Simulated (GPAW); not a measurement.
# TiSe: single point with PBE

Crystal: TiSe.

```
Se Ti
1.0
     3.55900    0.00000    0.00000
    -1.77950    3.08218    0.00000
     0.00000    0.00000    6.22000
Se Ti
2 2
Direct
  0.65652 0.33864 0.74700
  0.33367 0.65990 0.24808
  0.99902 0.99529 0.50362
  0.98731 0.00609 0.99872
```

The cell isn't the ideal one: atoms moved at random, drawn with an rms of 0.05 Å.

```
Program             : GPAW 26.7.0
Task                : single point
Functional          : PBE
Potentials or basis : GPAW PAW data sets (gpaw-data 1.2.1)
Cutoff              : 600 eV
Basis               : pw
k mesh              : 9 × 9 × 5
Occupations         : fermi-dirac, width 0.05 eV
Spin                : no spin polarisation
Maxiter             : 150
```

| Quantity | Value |
| --- | --- |
| Pressure | 4.7 GPa |
| Largest force | 0.479 eV/Å |
| Band gap on the k mesh | none (metal or under the smearing width) |

Forces on the atoms (eV/Å):
```
Se   0.229 -0.156  0.221
Se  -0.319  0.192  0.120
Ti  -0.256  0.148 -0.378
Ti   0.345 -0.184  0.036
```

Stress tensor (GPa, compression positive):
```
 0.71  1.00  0.10
 1.00  1.98 -0.06
 0.10 -0.06 11.50
```

Levels at points of the mesh, in eV from the Fermi level:
| k point | band 15 | band 16 | band 17 | band 18 | band 19 | band 20 | band 21 | band 22 |
| --- | --- | --- | --- | --- | --- | --- | --- | --- |
| (0.00, 0.00, 0.00) | -1.87 | -1.76 | -1.67 | -0.46 | -0.45 | -0.42 | -0.42 | 1.17 |

Run time: 5.3 min on 1 thread of Arm Neoverse V2 (shared host), peak memory 0.51 GiB.
